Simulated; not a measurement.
AlIr:

```
CELL_PARAMETERS angstrom
2.99455 0.00000 0.00000
0.00000 2.99455 0.00000
0.00000 0.00000 2.99455
ATOMIC_POSITIONS crystal
Ir 0.50000 0.50000 0.50000
Al 0.00000 0.00000 0.00000
```

The cell comes from a database or a generator and needn't be the stable form of this composition.

* Program: an electronic-structure code
* Task: single point
* Functional: PBE
* Potentials or basis: built-in PAW
* Cutoff: 420 eV (not typed: the program's choice for these potentials)
* k mesh: 9 × 9 × 9
* Occupations: fermi-dirac, width 0.05 eV
* Spin: no spin polarisation

On this cell: pressure 4.9 GPa; largest force zero by symmetry; band gap on the k mesh none (metal or under the smearing width).

The same run follows on a disturbed copy (atoms moved at random, drawn with an rms of 0.05 Å):

```xyz
2
Lattice="2.9946 0.0000 0.0000 0.0000 2.9946 0.0000 0.0000 0.0000 2.9946" Properties=species:S:1:pos:R:3 pbc="T T T"
Ir    1.5367    1.5079    1.4555
Al    0.0409   -0.0012    0.0014
```

Problem. What does the disturbed cell give?

Solution. The energy (extrapolated to zero smearing) moves by +3.7 meV/atom; pressure 5.1 GPa; largest force 0.333 eV/Å; band gap on the k mesh none (metal or under the smearing width).

Forces on the atoms (eV/Å):
```
Ir   0.012 -0.088  0.321
Al  -0.012  0.088 -0.321
```

Stress tensor (GPa, compression positive):
```
 5.11  0.00  0.01
 0.00  5.10 -0.10
 0.01 -0.10  5.01
```

Cost: of two timed runs behind this (PBE single point; inputs of 2 atoms), the shorter took 0.83 s of wall time and the longer 6.4 s, on 2 threads of Intel Xeon at 2.7 GHz. Launch command: `dft run input.yaml --threads 2 --pin off --max-ram 5120MiB --backend cpu --events-out ev --progress --plain --runs-dir out`. The hosts were shared, and the program was a development build.
